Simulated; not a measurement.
**Electric field gradients in SiO2**

The cell is a computed structure from the Materials Project (it need not be an observed phase) whose atoms were relaxed with PBE, the cell held.

```
Si O
1.0
     4.91656    0.00000    0.00000
    -2.45828    4.25786    0.00000
     0.00000    0.00000    5.43163
Si O
3 6
Direct
  0.00000 0.46659 0.33333
  0.53341 0.53341 0.00000
  0.46659 0.00000 0.66667
  0.13716 0.72676 0.55277
  0.58961 0.86284 0.88611
  0.27324 0.41039 0.21944
  0.41039 0.27324 0.78056
  0.86284 0.58961 0.11389
  0.72676 0.13716 0.44723
```

Atom numbers follow the list; atoms alike are taken as one site, whose name carries the number of the first.

Computed with an electronic-structure code: DFT, PBE, plane waves and PAW, scalar-relativistic, 420 eV cutoff, Γ-centred 6×6×5 k-points, Fermi–Dirac smearing 0.01 eV.

C_Q = eQV_zz/h, which is 24.18 MHz for Q = 1 b and V_zz = 10²¹ V/m²; η = (V_xx − V_yy)/V_zz. Directions are in the Cartesian axes of the cell vectors above, for the atom listed; none is given where the gradient is under 0.02 or η is above 0.95.

```csv
site,first atom,first shell,V_zz (10²¹ V/m²),η,"direction of V_zz (x, y, z)"
Si,1,4 O at 1.62–1.63 Å,0.70,0.50,-0.50 0.87 0.00
O,4,"2 Si at 1.62–1.63 Å, angle 141°",9.39,0.24,0.32 0.74 0.59
```

At O V_zz runs parallel to the line that joins its two neighbours (within 1°).

The relaxation (5 steps) took 46 s of wall time (46 s of CPU time) and 0.39 GiB at its peak, on 1 thread of Arm Neoverse V1 (aarch64; 28 cores open to the job, memory cap 3.0 GiB, no GPU), a shared host with a load of 0.9 a core.
